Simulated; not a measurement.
# TiRh: response to a displaced atom, part 2 of 2

TiRh is deformed so: atom 2 (Rh) moved by (0.000, 0.000, 0.080) Å. What stress and forces result, by LAPW, PAW and all-electron datasets made for the crystal?

DFT PBE; a database cell (COD). «Crystal datasets» are all-electron PAW datasets made for this crystal. Earlier steps stand in the parts before.

## (5) Datasets made for this crystal

The input, input.yaml:

```yaml
crystal:
  lattice:
    - [2.988, 0.0, 0.0]
    - [0.0, 2.988, 0.0]
    - [0.0, 0.0, 3.35]
  atoms:
    - { symbol: Ti, position: [0.5, 0.5, 0.5] }
    - { symbol: Rh, position: [0.0, 0.0, 0.023880597] }
kpoints:
  mp_grid: { grid: [11, 11, 10] }
scf:
  occupations: { method: fermi_dirac, width: 0.05 }
hamiltonian:
  xc: pbe
  pseudopotentials: { kind: all_electron, datasets: crystal }
output:
  forces: true
  stress: true
  eigenvalues: true
  efg: { contact_densities: true }
```

The run is started by

```console
$ dft run input.yaml --threads 1 --pin off --max-ram 2048MiB --backend cpu --events-out ev --progress --plain --runs-dir out
```

Output:

```text
hamiltonian.pseudopotentials.datasets: crystal makes datasets for this crystal and solves the spheres of its atoms anew in each pass: cutoff 300.0 eV, the density's 1200.0 eV; for an error of 0.50 meV an atom under PBE, 1.0 meV for the cell; an energy difference from a run of another recipe may be off by several times the error for the cell, under r2SCAN by more, where some 0.1 meV an atom stays at smaller errors; Ti in spheres of 1.291 Å, 4 of its electrons in bands, 8 on its site; Rh in spheres of 1.355 Å, 9 of its electrons in bands, 8 on its site; only band paths and densities of states list, in semicore columns, the levels of the semicore shells that are solved separately: 3s of Ti, 3p of Ti, 4s of Rh, 4p of Rh
band count auto-derived: 13 (N_el = 13.0; filled up to band 7; 11 by the electrons, moments and atoms)
Rh: output.efg is read without spin–orbit coupling, which moves field gradients at and beside such atoms by some per cent and up to a factor of two; PAW files take it under magnetization.noncollinear and magnetization.spin_orbit
Engine: dft
Pseudopotentials: kind: all_electron
Pseudopotential: Ti, paw, valence charge 12, recommended cutoff 300 eV (normal), Koelling and Harmon's equation, gaussian nucleus
Pseudopotential: Rh, paw, valence charge 17, recommended cutoff 300 eV (normal), Koelling and Harmon's equation, gaussian nucleus
Functional definition: PBE
  parameter kappa = 0.804
  parameter beta = 0.06672455060314922
  exchange = pbe_x(kappa = kappa, mu = beta*pi^2/3)
  correlation = pbe_c(beta = beta)
Crystal: 2 atoms, lattice volume = 29.909 Å³
Basis set: ecut = 300 eV, 377 PW (Γ), exchange–correlation on 36×36×40 points (8 copies of the dense FFT grid, shifted against one another)
Bands: 13, of which v1, the nominal top of the filled ones, is band 7 counted from 1 (6 counted from 0)
Symmetry: 8 space group operations
Space group: P4mm (ITA 99), of the structure as read, at distance tolerance 3.1e-5 Å
k-points: 126 of 1210 (time reversal used)
Non-local potential: Ti, projectors of the file, l = 0: 1, l = 1: 1, l = 2: 2
Non-local potential: Rh, projectors of the file, l = 0: 1, l = 1: 1, l = 2: 2
PAW form: soft (Blöchl's): semilocal exchange-correlation on the pseudo side does not see the compensation charge
PAW one-centre angular grid: Ti, 590 points (default); XC on its mesh's 1931 points in the sphere
PAW one-centre angular grid: Rh, 590 points (default); XC on its mesh's 1873 points in the sphere
Initial density: superposition of atomic densities (neutral atoms: chi_scale 0, normalization atom)
Initial wavefunctions: pseudopotential atomic-orbital guess
Functional: x = pbe(κ = 0.804, μ = 0.2195149727645171), c = pbe(β = 0.06672455060314922)
iter 1 solved again at ethr=5.36e-2 eV; its pass at ethr=1.00e-1 eV (dr2=6.97e0 eV) is discarded
SCF iter   1: F=—  HF=-153423.335035 eV  |F-HF|=—  |Δ(HF+E_count)|=         —  Δρ=1.42e-1  dr2=6.96e0  ethr=5.36e-2  ⟨swp⟩=2.0  Hψ=9402  notcnv=0
preconditioner: auto → none  [metal: Δε(μ)=0.028 eV  Ē_g=6.451 eV  σ=0.050 eV  W_gap=0.14  n_scr=6 (ndim 8)  ℏωp=24.5 eV  f_vac=0.000  D(μ)=2.05/eV (n_scr^D=26)  sad-step TF]
SCF iter   2: F=—  HF=-153422.386651 eV  |F-HF|=—  |Δ(HF+E_count)|=   9.48e-1  Δρ=6.22e-2  dr2=1.69e0  ethr=5.35e-2  ⟨swp⟩=2.0  Hψ=3278  notcnv=0
SCF iter   3: F=—  HF=-153422.467971 eV  |F-HF|=—  |Δ(HF+E_count)|=   8.13e-2  Δρ=9.74e-2  dr2=4.60e0  ethr=1.30e-2  ⟨swp⟩=3.1  Hψ=4204  notcnv=0
SCF iter   4: F=—  HF=-153422.116464 eV  |F-HF|=—  |Δ(HF+E_count)|=   3.52e-1  Δρ=3.21e-2  dr2=4.67e-1  ethr=1.30e-2  ⟨swp⟩=2.3  Hψ=3326  notcnv=0  defer=3
iter 5 solved again at ethr=1.86e-4 eV; its pass at ethr=3.59e-3 eV (dr2=2.41e-2 eV) is discarded
SCF iter   5: F=—  HF=-153422.101000 eV  |F-HF|=—  |Δ(HF+E_count)|=   1.55e-2  Δρ=7.63e-3  dr2=2.52e-2  ethr=1.86e-4  ⟨swp⟩=2.3  Hψ=7118  notcnv=0  defer=13
SCF iter   6: F=—  HF=-153422.103002 eV  |F-HF|=—  |Δ(HF+E_count)|=   2.00e-3  Δρ=1.31e-3  dr2=6.64e-4  ethr=1.86e-4  ⟨swp⟩=2.7  Hψ=2991  notcnv=0  defer=23
SCF iter   7: F=—  HF=-153422.103703 eV  |F-HF|=—  |Δ(HF+E_count)|=   7.01e-4  Δρ=7.92e-4  dr2=2.25e-4  ethr=5.11e-6  ⟨swp⟩=2.4  Hψ=3705  notcnv=0  defer=3
SCF iter   8: F=—  HF=-153422.103678 eV  |F-HF|=—  |Δ(HF+E_count)|=   2.49e-5  Δρ=2.75e-4  dr2=2.64e-5  ethr=1.73e-6  ⟨swp⟩=2.0  Hψ=2567  notcnv=0  defer=1
SCF iter   9: F=—  HF=-153422.103669 eV  |F-HF|=—  |Δ(HF+E_count)|=   8.18e-6  Δρ=4.45e-5  dr2=7.51e-7  ethr=2.03e-7  ⟨swp⟩=2.2  Hψ=2593  notcnv=0  defer=1
SCF iter  10: F=-153422.103669 eV  HF=-153422.103669 eV  |F-HF|=1.19e-9  |Δ(HF+E_count)|=   4.05e-8  Δρ=2.44e-6  dr2=2.10e-9  ethr=5.77e-9  ⟨swp⟩=2.8  Hψ=2736  notcnv=0
SCF 1 converged in 10 iterations: F = -153422.103673 eV  dr2 = 2.10e-9
  Residual-converged pass: ⟨swp⟩=4.0  Hψ=4038  notcnv=0  max |occ|·‖R‖ = 5.1e-6 eV (tolerance 5.3e-6 eV)  dr2=2.34e-9  dr2_onsite=2.49e-9  max |Δocc| = 4.0e-9
SCF converged after 10 iterations
Free energy (F): -153422.103673 eV
Harris-Foulkes:  -153422.103673 eV  (|F-HF|=1.19e-9)
Internal energy: -153422.084359 eV  (E = F + TS)
E sigma→0 (E₀):  -153422.094016 eV
Entropy (-TS):   -0.019313 eV (-9.657 meV/atom)
Past the cutoff: the bands carry plane waves up to 1.75 times it, of which those up to 1.5 times it add -0.000230 eV an atom, each by itself; the spheres take 0.000134 eV an atom off the energy for waves past 1.75 times it
By the cutoff:   a pressure is off by up to 0.007 GPa (1.2 times the spheres' own share and the shells' term, over an atom's volume, and 0.004 GPa: a bound that held against runs at twice the plane waves)
Past the cutoffs: a stress includes 0.0085 GPa for waves and charges beyond them, in addition to the slope of what the spheres take
In the spheres:  the bands' charges fall short by 8.8e-7 e at most (sound up to 1e-3), those of shells solved beside the bands by 2.1e-6 e (sound up to 5e-4)
Fermi energy:    19.720515 eV
--- Per-component energies (eV) ---
  The terms above E_closure are by the made datasets' own strengths, without shells solved beside the bands.
--- Forces (eV/Å), atoms counted from 1 ---
  atom   1  Ti    -0.00000000     0.00000000     0.36537445
  atom   2  Rh     0.00000000     0.00000000    -0.36537310
  max |Σ_I F_I| component: 1.35e-6 eV/Å
--- Stress (GPa, compression-positive) ---
        0.077316       0.000000      -0.000000
        0.000000       0.077316       0.000000
        0.000000       0.000000       2.656194
  P = ⅓ Tr σ = 0.9369 GPa (9.369 kbar)
  It holds what live shells' own plane waves past their cutoff add
--- PAW observables at the nuclei: V_zz in 10²¹ V/m², potentials from the cell's mean, atoms counted from 1 ---
  atom   1  Ti V_zz =    -0.324247   η = 0.0000   by run symmetry: allowed
            electrostatic potential = -2536.417475 V   contact ρ = 56838.633398 e/Å³
  atom   2  Rh V_zz =    +1.565003   η = 0.0000   by run symmetry: allowed
            electrostatic potential = -7024.791579 V   contact ρ = 789930.470401 e/Å³
--- Band table (eV; the first three rows and the last of 126) ---
  k-point 0: bands = ["12.3042", "14.5400", "14.6383", "17.2865", "17.2865", "17.9258", "20.0495", "20.8890", "22.2369", "22.3101", "22.3101"]
  k-point 1: bands = ["12.4707", "14.6381", "14.7047", "17.2965", "17.2965", "17.9589", "19.9193", "20.8624", "22.0941", "22.0941", "22.1821"]
  k-point 2: bands = ["12.9473", "14.8930", "14.9087", "17.3277", "17.3277", "18.0495", "19.5677", "20.7432", "21.5881", "21.5881", "22.0352"]
  k-point 125: bands = ["15.4871", "15.8364", "15.8838", "17.7482", "18.0012", "18.0761", "18.7193", "19.4390", "21.9242", "22.4405", "27.6019"]
```

Wall time 24 s (1 thread of Arm Neoverse V1, shared host); peak memory 0.62 GiB.

This run gives: pressure 0.94 GPa; no gap; largest force 0.365 eV/Å; Vzz Ti1 -0.32 (η = 0.00), Rh2 1.57 (η = 0.00) (10²¹ V/m²).

## (6) Stress and forces compared

Stress (GPa, compression positive):

```csv
method,xx,yy,zz,yz,xz,xy
LAPW,0.07,0.07,2.65,0.00,0.00,0.00
PAW,0.10,0.10,2.67,0.00,0.00,0.00
crystal datasets,0.08,0.08,2.66,0.00,0.00,0.00
```

Forces (eV/Å):

```csv
atom,LAPW x,LAPW y,LAPW z,PAW x,PAW y,PAW z,crystal datasets x,crystal datasets y,crystal datasets z
Ti1,0.000,0.000,0.365,0.000,0.000,0.365,0.000,0.000,0.365
Rh2,0.000,0.000,-0.365,0.000,0.000,-0.365,0.000,0.000,-0.365
```

| method | pressure (GPa) | largest force (eV/Å) | Vzz Ti1 (10²¹ V/m²) | Vzz Rh2 (10²¹ V/m²) | SCF cycles, by the record's count | time |
| --- | --- | --- | --- | --- | --- | --- |
| LAPW | 0.93 | 0.365 | – | – | 12 | 71 s |
| PAW | 0.96 | 0.365 | -0.35 | 1.52 | 6 | 11 s |
| crystal datasets | 0.94 | 0.365 | -0.32 | 1.57 | 10 | 24 s |

## (7) Summary of results

This closing draws on all 2 parts.

| quantity | value |
| --- | --- |
| pressure | LAPW 0.93, PAW 0.96, crystal datasets 0.94 GPa |
| largest shear or deviatoric stress (LAPW) | 1.72 GPa |
| force on Rh2 along the move | -0.365 eV/Å |

What this shows: The force on Rh2 points against the move; no run of the undisplaced cell is shown, so any force that was there before is in it. No run of the undeformed cell stands beside it, so pressure and stress hold what the given cell had before the change, as far as its symmetry allows. PAW: stress within 0.03 GPa of LAPW, forces within 1 meV/Å. Crystal datasets: stress within 0.01 GPa of LAPW, forces within 1 meV/Å.
